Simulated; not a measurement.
NbTe2: equation of state with PBEsol

The system is NbTe2.

```
Te Nb
1.0
     3.72046    0.00000    0.00000
    -1.86023    3.22202    0.00000
     0.00000    0.00000    7.14827
Te Nb
2 1
Direct
  0.33333 0.66667 0.25437
  0.66667 0.33333 0.74563
  0.00000 0.00000 0.00000
```

Measurements of this composition are mostly on another form, of space group No. 12.

* Program: an electronic-structure code
* Task: equation of state
* Functional: PBEsol
* Potentials or basis: all-electron LAPW, scalar-relativistic
* Basis error allowed: 0.001 eV/atom
* k mesh: 8 × 8 × 4
* Occupations: fermi-dirac, width 0.05 eV
* Spin: no spin polarisation

```yaml
Equilibrium_volume: 27.27 Å³/atom
Bulk_modulus_at_fixed_shape_and_positions: 84 GPa
Pressure_derivative_of_the_bulk_modulus: 4.4
```

Energy against volume, from the lowest point:
| volume (Å³/atom) | energy (meV/atom) |
| --- | --- |
| 26.849 | 1.57 |
| 27.421 | 0.00 |
| 27.992 | 4.53 |
| 28.563 | 14.50 |
| 29.134 | 29.32 |
| 29.706 | 48.51 |
| 30.277 | 71.56 |

All runs of the series together: 81 s on 2 threads of Arm Neoverse V2, on a shared host.

Caveat: the cell was scaled at fixed shape and fractional positions, which overstates the stiffness of a crystal with free parameters, most of all of layers and chains; this functional lacks dispersion, which binds the layers, so the pressure and a relaxed spacing across them are unreliable. The run has no spin-orbit coupling, so splittings on Te are missing.
